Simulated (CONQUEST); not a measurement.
SnS2 (Berndtite-2T), 6 atoms in the cell. The typed cell holds 6 atoms: a = 3.639 Å, b = 5.868 Å, c = 6.303 Å, α = 90.00°, β = 90.00°, γ = 90.00°.  The cell isn't the ideal one: atoms moved at random, drawn with an rms of 0.05 Å.

* Program: CONQUEST 1.3
* Task: single point
* Functional: PBE
* Potentials or basis: PseudoDojo NC PBE, DZP, multi-site functions of range 3 bohr, grid cutoff 120 Ha
* k mesh: 7 × 5 × 4
* Occupations: fermi-dirac, width 0.05 eV
* Spin: no spin polarisation
* Solver: diagonalisation
* SCF tolerance: 1e-06

Potentials or basis: PseudoDojo NC PBE, DZP, multi-site functions of range 3 bohr, grid cutoff 120 Ha.

Launch:

```bash
$ Conquest
```

Hardware: 1 thread of Intel(R) Xeon(R) Platinum 8488C (Sapphire Rapids) (shared host).

**Question.** How long does it take, and how much memory?

**Answer.** It took 37 s on 1 thread of Intel(R) Xeon(R) Platinum 8488C (Sapphire Rapids), on a shared host, peak memory 0.76 GiB. Counts: scf iterations 8, k points 71, basis 88.
